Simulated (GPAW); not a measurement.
Zr:

```
Zr
1.0
     3.23200    0.00000    0.00000
    -1.61600    2.79899    0.00000
     0.00000    0.00000    5.14700
Zr
2
Direct
  0.66667 0.33333 0.75000
  0.33333 0.66667 0.25000
```

| Property | Result |
| --- | --- |
| Program | GPAW 26.7.0 |
| Task | relaxation of cell and atoms |
| Functional | PBEsol |
| Dispersion | D4 |
| Potentials or basis | PAW data sets generated in the run's folder for this functional |
| Cutoff | 600 eV |
| Basis | pw |
| k mesh | 9 × 9 × 5 |
| Occupations | fermi-dirac, width 0.05 eV |
| Spin | no spin polarisation |

At the start: pressure -4.4 GPa; volume 23.28 Å³/atom.

Where does the relaxation end?

Over 20 steps the energy falls by 14.6 meV/atom and the volume is 22.21 Å³/atom (-4.6 %); space group P6_3/mmc (No. 194, to 0.05 Å).

Step by step:
```
step  energy change (eV)  largest force (eV/Å)  pressure (GPa)  volume (Å³)
   1              0.0000                0.0000           -4.37        46.56
   2             -0.0106                0.0000           -3.53        46.12
   3             -0.0234                0.0000           -1.96        45.34
   4             -0.0284                0.0000            0.11        44.38
   5             -0.0285                0.0000            0.10        44.38
   6             -0.0285                0.0000            0.09        44.39
   7             -0.0286                0.0000            0.07        44.40
   8             -0.0287                0.0000            0.05        44.40
   9             -0.0288                0.0000            0.03        44.41
  10             -0.0289                0.0000            0.00        44.42
  11             -0.0290                0.0000           -0.02        44.43
  12             -0.0291                0.0000           -0.05        44.44
  13             -0.0292                0.0000           -0.06        44.44
  14             -0.0292                0.0000           -0.06        44.44
  15             -0.0292                0.0000           -0.03        44.42
  16             -0.0292                0.0000           -0.03        44.42
  17             -0.0292                0.0000           -0.03        44.42
  18             -0.0292                0.0000           -0.03        44.42
  19             -0.0292                0.0000           -0.02        44.42
  20             -0.0292                0.0000           -0.02        44.42
```

Final structure:
```yaml
crystal:
  lattice:
    - [3.16850, 0.00000, 0.00000]
    - [-1.58425, 2.74400, 0.00000]
    - [0.00000, 0.00000, 5.10861]
  atoms:
    - { symbol: Zr, position: [0.66667, 0.33333, 0.75000] }
    - { symbol: Zr, position: [0.33333, 0.66667, 0.25000] }
```

Caveat: the real-space grid changes only in steps as the cell moves; pairwise dispersion overbinds metals, which lowers pressure and volume.

Time and hardware: the PBEsol+D4 cell relaxation behind this (2 atoms in its input) took 5.8 min of wall time on one thread of Arm Neoverse V2. The host was shared with other jobs, which can slow a run.
